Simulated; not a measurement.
# HfTaN2: the effect of functional

HfTaN2:

```
CELL_PARAMETERS angstrom
1.58632 0.91586 5.13439
-1.58632 0.91586 5.13439
0.00000 -1.83172 5.13439
ATOMIC_POSITIONS crystal
Ta 0.50000 0.50000 0.50000
Hf 0.00000 0.00000 0.00000
N 0.74970 0.74970 0.74970
N 0.25030 0.25030 0.25030
```

The cell comes from a database or a generator and needn't be the stable form of this composition.

Alike in all runs:

| Quantity | Value |
| --- | --- |
| Program | unnamed code |
| Task | band structure |
| Potentials or basis | all-electron LAPW, scalar-relativistic |
| Cutoff | 324 eV (chosen from the basis error) |
| Basis error allowed | 0.002 eV/atom |
| k mesh | 10 × 10 × 10 |
| Occupations | fermi-dirac, width 0.05 eV |
| Spin | no spin polarisation |

Task: One run gave: pressure -14.0 GPa; largest force 0.26 eV/Å. Which functional did it use?
A. PBEsol
B. LDA
C. r2SCAN

Result: B.

| functional | pressure (GPa) | largest force (eV/Å) |
| --- | --- | --- |
| PBEsol | -7.7 | 0.26 |
| LDA | -14.0 | 0.26 |
| r2SCAN | -3.1 | 0.09 |

Wall time of the runs with 4 atoms in the input: PBEsol band structure, 73 s; LDA band structure, 74 s; r2SCAN band structure, 86 s. They ran on 2 threads of Arm Neoverse V1. Each time covers all that its run computed. The hosts were shared with other jobs. The program was a development build.
